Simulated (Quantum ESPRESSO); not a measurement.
GaSe, 4 atoms in the cell. The structure is trigonal, space group R3m (No. 160). Conventional cell: a = 3.774 Å, b = 3.774 Å, c = 26.114 Å, α = 90.00°, β = 90.00°, γ = 120.00°. Se (site symmetry 3m) is surrounded by 3 Ga at 2.47 Å. Se (site symmetry 3m) is surrounded by 3 Ga at 2.47 Å. Ga (site symmetry 3m) has 1 Ga at 2.44 Å and 3 Se at 2.47 Å as nearest neighbours. Ga (site symmetry 3m) is surrounded by 1 Ga at 2.44 Å and 3 Se at 2.47 Å. Measurements of this composition are mostly on another form, of space group No. 187.

```yaml
Program: Quantum ESPRESSO 7.5
Task: single point
Functional: PBEsol
Potentials_or_basis: GBRV 1.5 PBEsol
Cutoff: 762 eV
Density_cutoff: 6095 eV
k_mesh: 8 × 8 × 8
Occupations: fermi-dirac, width 0.05 eV
Spin: no spin polarisation
Mixing_beta: 0.5
Most_SCF_iterations: 120
SCF_threshold: 8e-10 Ry
```

Potentials or basis: GBRV 1.5 PBEsol.

Launch:

```console
$ OMP_NUM_THREADS=1 mpirun -n 2 pw.x -nk 2 -in pw.in > pw.out
$ OMP_NUM_THREADS=1 mpirun -n 1 pp.x -in pp_density.in > pp_density.out
$ OMP_NUM_THREADS=1 mpirun -n 1 pp.x -in pp_potential.in > pp_potential.out
```

Hardware: 2 MPI ranks on Intel(R) Xeon(R) 6975P-C (Granite Rapids) (shared host).

Estimate the wall time of this run.

Wall time 7.1 min on 2 MPI ranks on Intel(R) Xeon(R) 6975P-C (Granite Rapids), with other jobs on the host, peak memory 1 GiB a rank. Counts: scf iterations 12, k pools 2, bands 34, k points 65, g dense 115905.
